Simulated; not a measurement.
**How the functional moves the response of LiF (Fm-3m) (PBEsol, r²SCAN and LDA)**

```
Li F
1.0
     0.00000    2.00397    2.00397
     2.00397    0.00000    2.00397
     2.00397    2.00397    0.00000
Li F
1 1
Direct
  0.00000 0.00000 0.00000
  0.50000 0.50000 0.50000
```

This cell (8.05 Å³ an atom) was relaxed by PAW under PBEsol, and each functional gets its own cell relaxed so. Quantity: elastic moduli (Hill averages, relaxed ions; θ_D from sound speeds over directions).

Runs: (1) PBEsol, all-electron LAPW, scalar-relativistic; k mesh 10×10×10, strains of ±0.008, fixed occupations, basis error target 0.5 meV/atom. (2) r²SCAN, all-electron LAPW, scalar-relativistic; k mesh 10×10×10, strains of ±0.008, fixed occupations, basis error target 1 meV/atom. (3) LDA, all-electron LAPW, scalar-relativistic; k mesh 10×10×10, strains of ±0.008, fixed occupations, basis error target 1 meV/atom.

Under PBEsol: B = 71.9 GPa, G = 52.0 GPa, C11 = 125 GPa, C44 = 62.0 GPa, ν = 0.209, θ_D = 721 K.

Problem. Which way does r²SCAN move the volume, and by how much?

Solution. a = 3.990 Å, 7.94 Å³ an atom: 1.4 % smaller.

Problem. What does r²SCAN give for these quantities?

Solution. 

| quantity | PBEsol | r²SCAN | change |
| --- | --- | --- | --- |
| B | 71.9 GPa | 77.5 GPa | +8 % |
| G | 52.0 GPa | 57.8 GPa | +11 % |
| C11 | 125 GPa | 139 GPa | +11 % |
| C44 | 62.0 GPa | 67.5 GPa | +9 % |
| ν | 0.209 | 0.201 | -3 % |
| θ_D | 721 K | 758 K | +5 % |

Problem. Which way does LDA move the volume, and by how much?

Solution. a = 3.909 Å, 7.47 Å³ an atom: 7.2 % smaller.

Problem. What does LDA give for these quantities?

Solution. 

| quantity | PBEsol | LDA | change |
| --- | --- | --- | --- |
| B | 71.9 GPa | 87.2 GPa | +21 % |
| G | 52.0 GPa | 62.6 GPa | +20 % |
| C11 | 125 GPa | 160 GPa | +28 % |
| C44 | 62.0 GPa | 68.7 GPa | +11 % |
| ν | 0.209 | 0.210 | under 1 % |
| θ_D | 721 K | 784 K | +9 % |

Wall-clock times with 2 atoms in the input: PBEsol elastic-constant run, 31 s on one thread of Arm Neoverse V2; LDA elastic-constant run, 58 s on one thread of Arm Neoverse N1; r2SCAN elastic-constant run, 72 s on one thread of Arm Neoverse V1. Launch command of the longest: `dft run input.yaml --threads 1 --pin off --max-ram 2560MiB --backend cpu --events-out ev --progress --plain --runs-dir out`. The times give a sense of scale, and aren't a controlled comparison. The hosts were shared, so the times are rough. The program was a development build.
